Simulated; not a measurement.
## VOF3 — field gradients at the nuclei

The cell is a computed structure from the Materials Project (it need not be an observed phase), taken as it stands.

Space group P2_1/c (No. 14); a = 4.6021, b = 4.8274, c = 12.8404 Å, β = 110.33°.

```csv
site,Wyckoff,site symmetry,x,y,z
V,4e,1,0.7079,0.1999,0.1812
O,4e,1,0.0378,0.4488,0.3033
F9,4e,1,0.2027,0.9284,0.4107
F11,4e,1,0.6340,0.9189,0.9204
F12,4e,1,0.4337,0.9085,0.7051
```

One atom of each set is listed.

Level of theory: DFT, r2SCAN, plane waves and PAW, scalar-relativistic, 500 eV cutoff, Γ-centred 6×5×2 k-points, Fermi–Dirac smearing 0.02 eV.

C_Q = eQV_zz/h, which is 24.18 MHz for Q = 1 b and V_zz = 10²¹ V/m²; η = (V_xx − V_yy)/V_zz. ν_Q = 3|C_Q|/[2I(2I − 1)].

⁵¹V: I = 7/2, Q = -52.00 mb; 17O: I = 5/2, Q = -25.58 mb. Quadrupole moments are those of Pyykkö's year-2017 table.

```json
{"site": "V", "atoms": "4", "first shell": "2 O at 1.65–2.13 Å, 3 F at 1.76–1.87 Å", "C_Q (MHz)": "-7.22", "η": "0.59", "ν_Q (MHz)": "0.515"}
{"site": "O", "atoms": "4", "first shell": "2 V at 1.65–2.13 Å, angle 143°", "C_Q (MHz)": "1.46", "η": "0.96", "ν_Q (MHz)": "0.220"}
```

F has no stable isotope with a ground-state quadrupole moment in the table, so these sites are left out.

At this cell the r2SCAN pressure is -9 GPa, so with r2SCAN the cell would shrink if it were relaxed. The entry's cell may itself be off. The largest force is 1.5 eV/Å, so the atoms aren't at the calculated equilibrium and relaxing them would move these values. Where η is near 1 the sign of V_zz means little.

The run took 2.3 min of wall time (2.3 min of CPU time) and 1.3 GiB at its peak, on 1 thread of Arm Neoverse V1 (aarch64; 8 cores open to the job, memory cap 2.5 GiB, no GPU), a shared host with a load of 0.5 a core.
